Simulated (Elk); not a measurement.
An Elk run on ErZn with settings drawn from a wide range, so not all are converged; totals and levels move with the basis, and no second program has checked them. These are results of Elk 11.2.3 with local patches, DFT, LDA (Perdew-Zunger), all-electron APW+lo, Dirac cores, scalar-relativistic bands with second-variational spin-orbit coupling, not measurements. Elk's input is in atomic units.

Command: `OMP_NUM_THREADS=1 elk` The run took 0.02 s on 1 thread of Arm Neoverse N1, on a shared host, peak memory 0.04 GiB.

```
tasks
  0
  110
  115
  15
  195

xctype
  2

rgkmax
  5.5

gmaxvr
  10

lmaxapw
  6

lmaxo
  6

lmaxi
  3

nrmtscf
  1

nempty
  12

epspot
  1e-06

epsengy
  1e-05

maxscl
  100

swidth
  0.001

stype
  1

lradstp
  4

mixtype
  3

hmaxvr
  4

reducebf
  0.5

spinpol
  .true.

cmagz
  .true.

tforce
  .false.

spinorb
  .true.

sppath
  './'

avec
  6.71620035278 0.00000000000 0.00000000000
  0.00000000000 6.71620035278 0.00000000000
  0.00000000000 0.00000000000 6.71620035278

atoms
  2
  'Er.in'
  1
  0.000000000000 0.000000000000 0.000000000000   0.000 0.000 -1.000
  'Zn.in'
  1
  0.500000000000 0.500000000000 0.500000000000   0.000 0.000 0.000

ngridk
  6 6 6
```

Muffin-tin radii in the species files: Zn 2.40, Er 2.80 bohr.

Structure from Materials Project entry mp-1660 (possibly hypothetical), not relaxed further. The listed cell was then made from it by scaling, straining or moving an atom.

Task: What does the run give?

Result: It refused before any iteration.
```
Error(init0): requested spin-polarised run with spin-unpolarised
 exchange-correlation functional
```
